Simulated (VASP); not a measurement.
Here is a VASP 6.6.1 calculation.

File INCAR:

```
ALGO = Fast
EDIFF = 1E-6
ENCUT = 450
GGA = PE
ISIF = 2
ISMEAR = 0
LASPH = True
LCHARG = False
LREAL = False
LWAVE = False
NBANDS = 22
NELM = 60
PREC = Accurate
SIGMA = 0.02
```

Contents of KPOINTS:

```
k-points
0
Gamma
  5 5 3
```

POSCAR

```
Ta2C
1.0
    3.1059000000      0.0000000000      0.0000000000
   -1.5529500000      2.6897883016      0.0000000000
    0.0000000000      0.0000000000      4.9464000000
Ta C
2 1
Direct
    0.6666666667      0.3333333333      0.7479900000
    0.3333333333      0.6666666667      0.2520100000
    0.0000000000      0.0000000000      0.0000000000
```

Potentials or basis: VASP PAW PBE potentials, release 64 (Ta_sv_GW, C_GW).

Run with:

```bash
$ cat potpaw_PBE.64/Ta_sv_GW/POTCAR potpaw_PBE.64/C_GW/POTCAR > POTCAR
$ mpirun -np 1 vasp_std > vasp.out
```

Task: Estimate the largest force.

Result: 0.483 eV/Å.

Task: Estimate the band gap on the k mesh.

Result: None (metal or under the smearing width).

Forces in eV/Å, atoms in the order of the input:
```
Ta   0.000  0.000 -0.483
Ta   0.000  0.000  0.483
C    0.000  0.000  0.000
```

Caveat: the k mesh is coarse (spacing up to 0.47 Å⁻¹), so the values aren't converged. Spin-orbit coupling is left out, which matters for the levels of Ta.

The PBE single point behind this (3 atoms in its input) took 9.1 s (wall time) on one MPI rank of Intel Xeon 6975P-C (Granite Rapids). The host was shared with other jobs, which can slow a run.
